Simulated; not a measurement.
AlGaP$_{2}$: tetragonal deformation path

Level of theory: DFT PBE, scalar-relativistic, plane waves, PAW. Settings: plane waves to 420 eV, k-mesh 8×8×6 (Γ-centred), Gaussian smearing 0.05 eV. No spin polarisation. Energies are free energies at this smearing, counted from the undisturbed cell; pressure is positive in compression.

The undisturbed cell (as given, not relaxed at this level; it stands at 2.1 GPa, and it needn't be the usual structure):

```xyz
4
Lattice="3.8655 0.0000 0.0000 0.0000 3.8655 0.0000 0.0000 0.0000 5.4556" Properties=species:S:1:pos:R:3 pbc="T T T"
Al    1.9327    1.9327    2.7278
Ga    0.0000    0.0000    0.0000
P     0.0000    1.9327    1.3660
P     1.9327    0.0000    4.0896
```

At fixed volume and fractional coordinates, lengths along (0.000, 0.000, 1.000) are scaled against those across it; ρ is that ratio over its starting value.

```csv
ρ,ΔE (meV/atom),pressure (GPa),gap on the mesh (eV)
0.800,107.5,0.4,0.06
0.850,62.0,1.2,0.50
0.920,18.4,1.8,1.07
0.960,?,2.0,?
1.000,0.0,2.1,1.63
1.050,7.1,2.0,1.41
1.100,29.1,1.8,1.16
1.200,118.7,1.3,0.62
1.300,?,?,0.00
```

Where the gap reads zero the k-mesh, chosen for the insulator, is on the coarse side.

(1) Give the withheld values.

## Answers

(1) ΔE (meV/atom) at ρ = 0.960: 4.8; gap on the mesh (eV) at ρ = 0.960: 1.39; ΔE (meV/atom) at ρ = 1.300: 266.6; pressure (GPa) at ρ = 1.300: 0.8.

Cost: 9 runs of about 2.5 core-minutes in all, on Intel Xeon Processor @ 2.50GHz (Skylake/Cascade Lake) (shared hosts).